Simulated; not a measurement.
# CuRhO2: relaxation

This session takes CuRhO2 and sets out to relax the crystal.

Program: an electronic-structure code. Level of theory: DFT PBE+U+D3(BJ), scalar-relativistic, plane waves, PAW. These are calculated values, not measurements.

1 further run of the same task is left out (it didn't finish).

### 1 The system as given

It takes space group R-3m (No. 166, trigonal). Conventional cell: a = 3.075 Å, b = 3.075 Å, c = 17.165 Å, α = 90.00°, β = 90.00°, γ = 120.00°. Cu (site symmetry -3m) has 2 O at 1.91 Å as nearest neighbours. Rh (site symmetry -3m) is surrounded by 6 O at 2.02 Å. O (site symmetry 3m) has 1 Cu at 1.91 Å and 3 Rh at 2.02 Å as nearest neighbours.

Structure file:

```
Cu Rh O
1.0
     1.53750    0.88768    5.72167
    -1.53750    0.88768    5.72167
     0.00000   -1.77535    5.72167
Cu Rh O
1 1 2
Cartesian
  0.0000 0.0000 0.0000
  0.0000 0.0000 8.5825
  0.0000 0.0000 1.9053
  0.0000 0.0000 15.2597
```

Source of the structure: the Crystallography Open Database.

### 2 Probe: one point at the start

File input.yaml:

```yaml
crystal:
  lattice:
    - [1.5375, 0.8876760389, 5.7216666667]
    - [-1.5375, 0.8876760389, 5.7216666667]
    - [0.0, -1.7753520778, 5.7216666667]
  atoms:
    - { symbol: Cu, position: [0.0, 0.0, 0.0], spin: 1.0 }
    - { symbol: Rh, position: [0.5, 0.5, 0.5], spin: 1.0 }
    - { symbol: O, position: [0.111, 0.111, 0.111] }
    - { symbol: O, position: [0.889, 0.889, 0.889] }
basis:
  ecutwfc: 420
kpoints:
  mp_grid: { grid: [6, 6, 6] }
hamiltonian:
  xc: pbe
  dispersion: d3bj
  hubbard: { sites: [{ species: Cu, l: d, u_eff: 4.0 }] }
scf:
  occupations: { method: gaussian, width: 0.1 }
  lower_state_search: "off"
output:
  forces: true
  stress: true
  eigenvalues: true
  populations: true
magnetization:
  spin_polarized: true
```

Run with:

```sh
dft run input.yaml --threads 2 --pin off --max-ram 5120MiB --backend cpu --events-out ev --progress --plain --runs-dir out
```

Log (excerpt; [...] marks lines left out):

```text
[...]
SCF converged after 18 iterations
Magnetization: 0.0000 μB (24.0000 up, 24.0000 down)
Absolute magnetization: 0.0000 μB (∫|ρ↑−ρ↓|, with the PAW one-centre terms)
Spin contamination: 0.0000 ħ² per cell (⟨S²⟩ above its minimum at these occupations)
Per-site moments (μB) at R_I (Å): [(-6.02828211576643e-7, 0.7859424375045787), (5.924612145304254e-7, 0.831664889020025), (-4.995151558018925e-7, 0.7859424375045787), (-4.995151558044035e-7, 0.7859424375045789)]
Free energy (F): -14160.911536 eV
[...]
E sigma→0 (E₀):  -14160.911536 eV
Fermi energy:    12.847853 eV
[...]
--- Forces (eV/Å), atoms counted from 1 ---
  atom   1  Cu    -0.00000000     0.00000000    -0.00000000
  atom   2  Rh     0.00000000    -0.00000000     0.00000000
  atom   3  O     -0.00000000     0.00000000    -1.14469675
  atom   4  O      0.00000000    -0.00000000     1.14469675
[...]
--- Stress (GPa, compression-positive) ---
        5.533426      -0.000000      -0.000000
       -0.000000       5.533426       0.000000
       -0.000000       0.000000       0.956355
  P = ⅓ Tr σ = 4.0077 GPa (40.077 kbar)
--- Band table (eV; the first three rows and the last of 64) ---
[...]
Occupation matrices written to <dir>
--- Löwdin populations: 4 sites ---
  site symbol       q [e]    m [muB]
     0     Cu     18.4823     0.0000
     1     Rh     15.9800     0.0000
     2      O      6.6929    -0.0000
     3      O      6.6929    -0.0000
  spilling = 0.003163 (of n_electrons = 48.000000)
```

Wall time 4.2 s (2 threads of AMD EPYC 7R43 (Zen 3), shared host); peak memory 0.48 GiB.

Site by site:

| atom | Löwdin electrons |
| --- | --- |
| Cu1 | 18.48 |
| Rh2 | 15.98 |
| O3 | 6.69 |
| O4 | 6.69 |

The Löwdin counts miss 0.15 of the 48 electrons, which the atomic orbitals do not span, so they are no charges.

The probe gives pressure 4.0 GPa, largest force 1.14 eV/Å, gap on this mesh 0.75 eV. With stress or forces this large, a rough relaxation on a coarse mesh goes ahead of the careful one.

### 3 Coarse relaxation

File input.yaml:

```yaml
crystal:
  lattice:
    - [1.5375, 0.8876760389, 5.7216666667]
    - [-1.5375, 0.8876760389, 5.7216666667]
    - [0.0, -1.7753520778, 5.7216666667]
  atoms:
    - { symbol: Cu, position: [0.0, 0.0, 0.0] }
    - { symbol: Rh, position: [0.5, 0.5, 0.5] }
    - { symbol: O, position: [0.111, 0.111, 0.111] }
    - { symbol: O, position: [0.889, 0.889, 0.889] }
basis:
  ecutwfc: 420
kpoints:
  mp_grid: { grid: [6, 6, 6] }
hamiltonian:
  xc: pbe
  dispersion: d3bj
  hubbard: { sites: [{ species: Cu, l: d, u_eff: 4.0 }] }
scf:
  occupations: { method: gaussian, width: 0.1 }
output:
  forces: true
  stress: true
  eigenvalues: true
relax:
  adjacent_minimum: "off"
  f_tol: 0.05
  max_steps: 70
  cell: { stress_tol: 0.5 }
```

Run with:

```sh
dft run input.yaml --threads 2 --pin off --max-ram 5120MiB --backend cpu --events-out ev --progress --plain --runs-dir out
```

Log:

```text
Warning: RAYON_NUM_THREADS=2 ignored (pool sized by the plan → 2); use --threads N
basis.fft_grid_basis auto: the FFT boxes are laid along the combinations [[1, 0, -1], [0, 1, -1], [0, 0, 1]] of the cell's own vectors, 3.075, 3.075 and 5.991 Å long. The dense box has 24×24×45 points. Along the cell's own vectors, as sized, it would have 45×45×45, 3.52 times as many. Of the 12 symmetry operations that the crystal satisfies within crystal.symmetry.tolerance (time reversal apart; of a slab, those that keep its plane) the dense box along the cell's own vectors carries 12, and the one as laid loses 8 of those. basis.fft_grid_basis: typed keeps the cell's own vectors: state it where this run's energies or levels are differenced outside the engine with another run's, or held beside a run that keeps those vectors.
Cu: projections on atomic orbitals take those of the free atom [Ne] 3s2 3p6 3d10 4s1, of charge +0.00 (hamiltonian.pseudopotentials.projection_atoms); the dataset's partial waves leave at most 2.0e-6 of an orbital's norm unspanned inside its sphere
Rh: projections on atomic orbitals take those of the free atom [Ar 3d10] 4s2 4p6 4d8 5s1, of charge +0.00 (hamiltonian.pseudopotentials.projection_atoms); the dataset's partial waves leave at most 8.9e-6 of an orbital's norm unspanned inside its sphere
O: projections on atomic orbitals take those of the free atom [He] 2s2 2p4, of charge +0.00 (hamiltonian.pseudopotentials.projection_atoms); the dataset's partial waves leave at most 1.9e-8 of an orbital's norm unspanned inside its sphere
Engine: dft, x86_64-unknown-linux-gnu
Pseudopotentials: kind: paw
Pseudopotential: Cu, paw, valence charge 19, recommended cutoff 420 eV (normal), Cu.paw
Pseudopotential: Rh, paw, valence charge 17, recommended cutoff 420 eV (normal), Rh.paw
Pseudopotential: O, paw, valence charge 6, recommended cutoff 420 eV (normal), O.paw
Functional definition: PBE
  parameter kappa = 0.804
  parameter beta = 0.06672455060314922
  exchange = pbe_x(kappa = kappa, mu = beta*pi^2/3)
  correlation = pbe_c(beta = beta)
Crystal: 4 atoms, lattice volume = 46.854 Å³
Basis set: ecut = 420 eV, 919 PW (Γ), FFT grids on a1−a3, a2−a3, a3, exchange–correlation on 48×48×90 points (8 copies of the dense FFT grid, shifted against one another)
Bands: 29, of which v1, the nominal top of the filled ones, is band 24 counted from 1 (23 counted from 0)
Symmetry: 12 space group operations
Space group: R-3m (ITA 166), of the structure as read, at distance tolerance 3.6e-5 Å
k-points: 32 of 216
Non-local potential: Cu, projectors of the file, l = 0: 3, l = 1: 2, l = 2: 3, l = 3: 1
Non-local potential: Rh, projectors of the file, l = 0: 3, l = 1: 2, l = 2: 2, l = 3: 1
Non-local potential: O, projectors of the file, l = 0: 2, l = 1: 2, l = 2: 1
PAW form: soft (Blöchl's): semilocal exchange-correlation on the pseudo side does not see the compensation charge
PAW one-centre angular grid: Cu, 590 points (default); XC on 64 Gauss nodes
PAW one-centre angular grid: Rh, 590 points (default); XC on 64 Gauss nodes
PAW one-centre angular grid: O, 110 points (default); XC on 64 Gauss nodes
Initial density: superposition of atomic densities (chi_scale 0.1, normalization cell, long waves of neutral atoms under a Hubbard term (reshape's long-wave potential 0.57 eV rms, cloud 2.08 Å wide))
Initial wavefunctions: pseudopotential atomic-orbital guess
Functional: x = pbe(κ = 0.804, μ = 0.2195149727645171), c = pbe(β = 0.06672455060314922)
SCF iter   1: F=—  HF=-14162.353799 eV  |F-HF|=—  |Δ(HF+E_count)|=         —  Δρ=1.50e-1  dr2=1.07e1  ethr=3.10e-3  ⟨swp⟩=5.3  Hψ=3345  notcnv=0
preconditioner: auto → Kerker (q_TF=auto, 2.739 Å⁻¹)  [metal: Δε(μ)=0.073 eV  Ē_g=11.081 eV  σ=0.100 eV  W_gap=0.38  n_scr=16 (ndim 8)  ℏωp=30.7 eV  f_vac=0.002  D(μ)=1.59/eV (n_scr^D=16)]
SCF iter   2: F=—  HF=-14161.265367 eV  |F-HF|=—  |Δ(HF+E_count)|=    1.09e0  Δρ=8.62e-2  dr2=1.17e0  ethr=3.10e-3  ⟨swp⟩=2.8  Hψ=2160  notcnv=0  defer=17
preconditioner: auto → none  [insulator: Δε(μ)=0.617 eV  Ē_g=10.374 eV  σ=0.100 eV  W_gap=1.00  n_scr=16 (ndim 8)  ℏωp=30.7 eV  f_vac=0.008  D(μ)=0.00/eV (n_scr^D=0)  ε∞_Penn≈9.8]
SCF iter   3: F=—  HF=-14160.952894 eV  |F-HF|=—  |Δ(HF+E_count)|=   3.12e-1  Δρ=4.37e-2  dr2=5.39e-1  ethr=2.43e-3  ⟨swp⟩=2.0  Hψ=2082  notcnv=0  defer=30
SCF iter   4: F=—  HF=-14160.877612 eV  |F-HF|=—  |Δ(HF+E_count)|=   7.53e-2  Δρ=3.16e-2  dr2=1.11e-1  ethr=1.12e-3  ⟨swp⟩=2.2  Hψ=1599  notcnv=0  defer=30
SCF iter   5: F=—  HF=-14160.920362 eV  |F-HF|=—  |Δ(HF+E_count)|=   4.27e-2  Δρ=1.65e-2  dr2=8.95e-2  ethr=2.30e-4  ⟨swp⟩=2.1  Hψ=1537  notcnv=0  defer=30
SCF iter   6: F=—  HF=-14160.910919 eV  |F-HF|=—  |Δ(HF+E_count)|=   9.44e-3  Δρ=6.04e-3  dr2=9.58e-3  ethr=1.87e-4  ⟨swp⟩=2.5  Hψ=1678  notcnv=0  defer=30
SCF iter   7: F=—  HF=-14160.911812 eV  |F-HF|=—  |Δ(HF+E_count)|=   8.93e-4  Δρ=2.42e-3  dr2=2.25e-3  ethr=2.00e-5  ⟨swp⟩=2.1  Hψ=1040  notcnv=0  defer=30
SCF iter   8: F=—  HF=-14160.911579 eV  |F-HF|=—  |Δ(HF+E_count)|=   2.33e-4  Δρ=4.38e-4  dr2=2.08e-4  ethr=4.69e-6  ⟨swp⟩=2.0  Hψ=1043  notcnv=0  defer=30
SCF iter   9: F=—  HF=-14160.911531 eV  |F-HF|=—  |Δ(HF+E_count)|=   4.76e-5  Δρ=1.97e-4  dr2=1.90e-5  ethr=4.33e-7  ⟨swp⟩=1.9  Hψ=1080  notcnv=0  defer=30
SCF iter  10: F=—  HF=-14160.911536 eV  |F-HF|=—  |Δ(HF+E_count)|=   5.23e-6  Δρ=3.09e-5  dr2=2.55e-7  ethr=3.96e-8  ⟨swp⟩=2.0  Hψ=1223  notcnv=0  defer=30
SCF iter  11: F=-14160.911536 eV  HF=-14160.911536 eV  |F-HF|=1.67e-10  |Δ(HF+E_count)|=   4.90e-9  Δρ=3.00e-6  dr2=3.32e-9  ethr=2.08e-10  ⟨swp⟩=9.1  Hψ=4061  notcnv=0
SCF 1 converged in 11 iterations: F = -14160.911536 eV  dr2 = 3.32e-9
relax step   1: F+E_penalty+E_count = -14160.91153641 eV  Δ(F+E_penalty+E_count) = +0.000e0 eV  max|allowed force component| = 1.145e0 eV/Å  Δτ_max = 0.0000 Å  P = +4.008 GPa  Ω = 46.854 Å³  (11 SCF iters, dr2 threshold 1.00e-7 eV, accepted)
Crystal: 4 atoms, lattice volume = 47.377 Å³
Basis set: ecut = 420 eV, 925 PW (Γ), FFT grids on a1−a3, a2−a3, a3, exchange–correlation on 48×48×90 points (8 copies of the dense FFT grid, shifted against one another)
Initial density: handed on by an earlier stage of this run
Initial wavefunctions: those handed on with the density
iter 1 solved again at ethr=3.69e-5 eV; its pass at ethr=3.10e-3 eV (dr2=1.77e-2 eV) is discarded
SCF iter   1: F=—  HF=-14160.961804 eV  |F-HF|=—  |Δ(HF+E_count)|=         —  Δρ=6.81e-3  dr2=1.78e-2  ethr=3.69e-5  ⟨swp⟩=1.0  Hψ=4223  notcnv=0
preconditioner: auto → none  [insulator: Δε(μ)=0.847 eV  Ē_g=10.400 eV  σ=0.100 eV  W_gap=1.00  n_scr=16 (ndim 8)  ℏωp=30.5 eV  f_vac=0.036  D(μ)=0.00/eV (n_scr^D=0)  ε∞_Penn≈9.6]
SCF iter   2: F=—  HF=-14160.964967 eV  |F-HF|=—  |Δ(HF+E_count)|=   3.16e-3  Δρ=8.09e-3  dr2=3.67e-2  ethr=3.69e-5  ⟨swp⟩=2.0  Hψ=1631  notcnv=0  defer=1
SCF iter   3: F=—  HF=-14160.958565 eV  |F-HF|=—  |Δ(HF+E_count)|=   6.40e-3  Δρ=2.15e-3  dr2=9.83e-4  ethr=3.69e-5  ⟨swp⟩=2.4  Hψ=1425  notcnv=0  defer=1
SCF iter   4: F=—  HF=-14160.958582 eV  |F-HF|=—  |Δ(HF+E_count)|=   1.70e-5  Δρ=1.16e-3  dr2=3.38e-4  ethr=2.05e-6  ⟨swp⟩=2.5  Hψ=1427  notcnv=0  defer=1
SCF iter   5: F=—  HF=-14160.958520 eV  |F-HF|=—  |Δ(HF+E_count)|=   6.14e-5  Δρ=4.25e-4  dr2=2.15e-5  ethr=7.04e-7  ⟨swp⟩=2.2  Hψ=1376  notcnv=0  defer=1
SCF iter   6: F=—  HF=-14160.958530 eV  |F-HF|=—  |Δ(HF+E_count)|=   9.19e-6  Δρ=8.57e-5  dr2=1.22e-6  ethr=4.47e-8  ⟨swp⟩=2.4  Hψ=1500  notcnv=0  defer=1
SCF iter   7: F=-14160.958530 eV  HF=-14160.958530 eV  |F-HF|=1.85e-8  |Δ(HF+E_count)|=   5.22e-7  Δρ=2.48e-5  dr2=8.35e-8  ethr=8.33e-10  ⟨swp⟩=7.3  Hψ=3858  notcnv=0
SCF 2 converged in 7 iterations: F = -14160.958530 eV  dr2 = 8.35e-8
relax step   2: F+E_penalty+E_count = -14160.95853019 eV  Δ(F+E_penalty+E_count) = -4.699e-2 eV  max|allowed force component| = 5.118e-1 eV/Å  Δτ_max = 0.0286 Å  P = +0.395 GPa  Ω = 47.377 Å³  energy of the carried Pulay correction = -2.037e-3 eV  (7 SCF iters, dr2 threshold 4.00e-7 eV, accepted)
Crystal: 4 atoms, lattice volume = 47.210 Å³
iter 1 solved again at ethr=1.28e-5 eV; its pass at ethr=3.10e-3 eV (dr2=6.14e-3 eV) is discarded
SCF iter   1: F=—  HF=-14160.971896 eV  |F-HF|=—  |Δ(HF+E_count)|=         —  Δρ=5.01e-3  dr2=6.41e-3  ethr=1.28e-5  ⟨swp⟩=1.0  Hψ=3466  notcnv=0
preconditioner: auto → none  [insulator: Δε(μ)=0.909 eV  Ē_g=10.416 eV  σ=0.100 eV  W_gap=1.00  n_scr=16 (ndim 8)  ℏωp=30.6 eV  f_vac=0.033  D(μ)=0.00/eV (n_scr^D=0)  ε∞_Penn≈9.6]
SCF iter   2: F=—  HF=-14160.973146 eV  |F-HF|=—  |Δ(HF+E_count)|=   1.25e-3  Δρ=5.05e-3  dr2=1.21e-2  ethr=1.28e-5  ⟨swp⟩=2.0  Hψ=1410  notcnv=0
SCF iter   3: F=—  HF=-14160.970882 eV  |F-HF|=—  |Δ(HF+E_count)|=   2.26e-3  Δρ=1.45e-3  dr2=2.35e-4  ethr=1.28e-5  ⟨swp⟩=2.0  Hψ=1375  notcnv=0
SCF iter   4: F=—  HF=-14160.970906 eV  |F-HF|=—  |Δ(HF+E_count)|=   2.41e-5  Δρ=3.84e-4  dr2=2.11e-5  ethr=4.90e-7  ⟨swp⟩=2.2  Hψ=1518  notcnv=0
SCF iter   5: F=—  HF=-14160.970915 eV  |F-HF|=—  |Δ(HF+E_count)|=   9.25e-6  Δρ=2.84e-4  dr2=2.37e-5  ethr=4.40e-8  ⟨swp⟩=2.1  Hψ=1557  notcnv=0
SCF iter   6: F=-14160.970912 eV  HF=-14160.970912 eV  |F-HF|=2.09e-8  |Δ(HF+E_count)|=   3.23e-6  Δρ=4.48e-5  dr2=3.85e-7  ethr=8.33e-10  ⟨swp⟩=6.1  Hψ=4281  notcnv=0
SCF 3 converged in 6 iterations: F = -14160.970912 eV  dr2 = 3.85e-7
relax step   3: F+E_penalty+E_count = -14160.97091173 eV  Δ(F+E_penalty+E_count) = -1.238e-2 eV  max|allowed force component| = 2.256e-3 eV/Å  Δτ_max = 0.0243 Å  P = +0.109 GPa  Ω = 47.210 Å³  energy of the carried Pulay correction = -1.388e-3 eV  (6 SCF iters, dr2 threshold 4.00e-7 eV, accepted)
Initial wavefunctions: pseudopotential atomic-orbital guess (no wavefunctions were taken with the density)
iter 1 solved again at ethr=1.34e-7 eV; its pass at ethr=3.10e-3 eV (dr2=6.42e-5 eV) is discarded
SCF iter   1: F=—  HF=-14160.972280 eV  |F-HF|=—  |Δ(HF+E_count)|=         —  Δρ=1.91e-4  dr2=9.73e-7  ethr=1.34e-7  ⟨swp⟩=3.0  Hψ=5972  notcnv=0
preconditioner: auto → none  [insulator: Δε(μ)=0.904 eV  Ē_g=10.426 eV  σ=0.100 eV  W_gap=1.00  n_scr=16 (ndim 8)  ℏωp=30.6 eV  f_vac=0.034  D(μ)=0.00/eV (n_scr^D=0)  ε∞_Penn≈9.6]
SCF iter   2: F=—  HF=-14160.972402 eV  |F-HF|=—  |Δ(HF+E_count)|=   1.22e-4  Δρ=9.47e-5  dr2=2.34e-7  ethr=2.03e-9  ⟨swp⟩=2.2  Hψ=1635  notcnv=0
SCF iter   3: F=—  HF=-14160.972439 eV  |F-HF|=—  |Δ(HF+E_count)|=   3.76e-5  Δρ=5.39e-5  dr2=1.33e-6  ethr=4.88e-10  ⟨swp⟩=2.0  Hψ=1696  notcnv=0  recentre
SCF iter   4: F=—  HF=-14160.972440 eV  |F-HF|=—  |Δ(HF+E_count)|=   6.67e-7  Δρ=8.71e-6  dr2=7.72e-9  ethr=4.88e-10  ⟨swp⟩=2.0  Hψ=1632  notcnv=0
SCF iter   5: F=-14160.972440 eV  HF=-14160.972440 eV  |F-HF|=5.47e-9  |Δ(HF+E_count)|=   1.89e-7  Δρ=1.82e-6  dr2=7.12e-10  ethr=8.33e-12  ⟨swp⟩=4.0  Hψ=3203  notcnv=0
SCF 4 converged in 5 iterations: F = -14160.972440 eV  dr2 = 7.12e-10
relax step   4: F+E_penalty+E_count = -14160.97244017 eV  Δ(F+E_penalty+E_count) = -1.528e-3 eV  max|allowed force component| = 1.890e-3 eV/Å  Δτ_max = 0.0000 Å  P = +0.143 GPa  Ω = 47.210 Å³  stress off target by 3.47e-1 GPa  SCF on the basis re-selected at this cell (its energy is not comparable with the rows above)  (5 SCF iters)
basis re-selected at this cell: Δ(F+E_penalty+E_count) = -1.528e-3 eV, ΔP = +0.034 GPa vs the last step (what re-selecting the basis moved, of the pressure what is left beyond the Pulay correction that the steps carried, after the strain that the cell walked since its last selection, with what the two solves' SCF thresholds leave and, on support functions, any second-order correction that the steps lacked; it is no measure of the basis error at this ecutwfc). This SCF's stress stands 3.47e-1 GPa from its target on what of the cell is left free (relax.cell.stress_tol is 5.00e-1 GPa) and its largest allowed force component is 1.89e-3 eV/Å (relax.f_tol is 5.00e-2 eV/Å): within both
SCF converged after 5 iterations
Free energy (F): -14160.972440 eV
Harris-Foulkes:  -14160.972440 eV  (|F-HF|=5.47e-9)
Internal energy: -14160.972440 eV  (E = F + TS)
E sigma→0 (E₀):  -14160.972440 eV
Fermi energy:    12.563894 eV
--- Per-component energies (eV) ---
  E_band       = -661.438001
  E_kinetic    = 1221.286523
  E_local      = -7513.276457  (includes V_loc(G=0)·N_el)
  E_nonlocal   = 852.003452
  E_hartree    = 3091.168795
  E_xc         = -454.922047
  E_vxc        = -576.997824  (∫ρ·V_xc dr)
  E_hubbard    = 0.491852  (on-site DFT+U / exact-exchange correction)
  E_vhub       = -18.475541  (the Hubbard potential's part of the band-sum identity)
  E_paw        = -5573.777253  (= ΣΔE_a)
  E_vpaw       = -808.320769  (= ΣTr[D̂ρ^β])
  E_aug_tail   = 0.006260  (compensation charges beyond the density's cutoff)
  E_ewald      = -5782.863563
  E_disp       = -1.090001  (pairwise vdW)
  E_smearing   = -0.000000  (= −TS)
  E_closure    = -0.000000  (closes the sum)
  Σ components = -14160.972440   (vs F -14160.972440, Δ=0.00e0)
--- Forces (eV/Å), atoms counted from 1 ---
  atom   1  Cu     0.00000000     0.00000000    -0.00000000
  atom   2  Rh     0.00000000     0.00000000    -0.00000000
  atom   3  O      0.00000000     0.00000000    -0.00188996
  atom   4  O     -0.00000000    -0.00000000     0.00188996
  max |Σ_I F_I| component: 4.34e-19 eV/Å
--- Stress (GPa, compression-positive) ---
        0.346822      -0.000000      -0.000000
       -0.000000       0.346822      -0.000000
       -0.000000      -0.000000      -0.265519
  P = ⅓ Tr σ = 0.1427 GPa (1.427 kbar)
--- Band table (eV; the first three rows and the last of 32) ---
  k-point 0: bands = ["-98.8765", "-66.3689", "-56.3677", "-56.2355", "-56.2355", "-34.2595", "-34.2595", "-34.1734", "-7.8506", "-6.4373", "4.1054", "5.5206", "5.5206", "8.1454", "8.2012", "8.8961", "8.8961", "9.1973", "9.1973", "9.2108", "9.2108", "10.5916", "10.5916", "11.4833", "14.1580", "15.1330", "15.1330", "18.9276", "20.3155"]
  k-point 1: bands = ["-98.8763", "-66.3652", "-56.3675", "-56.2375", "-56.2360", "-34.3035", "-34.2695", "-34.1660", "-7.6107", "-6.5339", "4.4700", "5.3406", "5.7521", "7.6046", "8.3805", "8.4319", "8.6801", "9.0157", "9.0437", "9.2799", "9.3244", "10.9678", "11.2700", "11.5923", "14.3606", "14.6846", "14.9559", "19.9117", "20.8965"]
  k-point 2: bands = ["-98.8762", "-66.3579", "-56.3671", "-56.2414", "-56.2371", "-34.3905", "-34.2894", "-34.1511", "-7.1205", "-6.7059", "5.1033", "5.3906", "6.1551", "6.3135", "7.7543", "7.8333", "8.4874", "9.3107", "9.5762", "9.5974", "9.9054", "11.1231", "11.6764", "11.8344", "14.0717", "14.7947", "15.0577", "19.9948", "21.5797"]
  k-point 31: bands = ["-98.8765", "-66.3684", "-56.3677", "-56.2355", "-56.2355", "-34.2595", "-34.2595", "-34.1736", "-7.7078", "-6.6394", "5.0672", "5.6289", "5.6289", "6.5231", "8.1678", "8.1678", "8.2227", "8.9046", "8.9046", "10.3376", "10.3376", "10.5567", "10.5567", "12.0662", "14.9113", "14.9113", "15.2412", "17.1765", "21.0280"]
Occupation matrices written to <dir>
--- Relaxed structure (3 steps of the walk, 3 accepted, 1 SCFs on fresh bases) ---
  F+E_penalty+E_count = -14160.97244017 eV   max|allowed force component| = 1.890e-3 eV/Å   (the final SCF, on the basis selected at the relaxed cell)
  cell:  # Å, volume = 47.2095 Å³
    - [1.536473885212233, 0.8870836112301127, 5.772825821527571]
    - [-1.536473885212233, 0.8870836112301127, 5.772825821527571]
    - [3.5039054423970215e-18, -1.7741672224602254, 5.772825821527571]
  atoms:
    - { symbol: Cu, position: [-5.053083239052422e-20, -5.05308323905241e-20, -5.0530832390524447e-20] }
    - { symbol: Rh, position: [0.5, 0.5, 0.5] }
    - { symbol: O, position: [0.10791419113060921, 0.10791419113060921, 0.10791419113060921] }
    - { symbol: O, position: [0.8920858088693909, 0.8920858088693909, 0.8920858088693909] }
```

It took 5.9 s on 2 threads of AMD EPYC 7R43 (Zen 3), shared host; peak memory 0.45 GiB.

Step by step:

| step | E - E(step 1) (eV/cell) | largest force component (eV/Å) | pressure (GPa) | volume (Å³) |
| --- | --- | --- | --- | --- |
| 1 | 0.0000 | 1.1447 | 4.01 | 46.85 |
| 2 | -0.0470 | 0.5118 | 0.39 | 47.38 |
| 3 | -0.0594 | 0.0023 | 0.11 | 47.21 |
| 4 | -0.0609 | 0.0019 | 0.14 | 47.21 |

Step 1 is the start. Step 4 repeats the geometry before it on a plane-wave basis chosen anew for that cell, so its energy need not be comparable with the rows above.

Lengths and angles in the start's conventional setting:

|  | before | after | change |
| --- | --- | --- | --- |
| a (Å) | 3.075 | 3.073 | -0.1 % |
| b (Å) | 3.075 | 3.073 | -0.1 % |
| c (Å) | 17.165 | 17.318 | +0.9 % |
| volume (Å³/atom) | 11.71 | 11.80 | +0.8 % |
| shortest distance (Å) | 1.905 | 1.869 | -1.9 % |
| space group (0.01 Å) | R-3m | R-3m | same |

Forces and stress were held to the start's 12 operations: a distortion of lower symmetry was not tested.

(Part 1 of 2 ends here.)
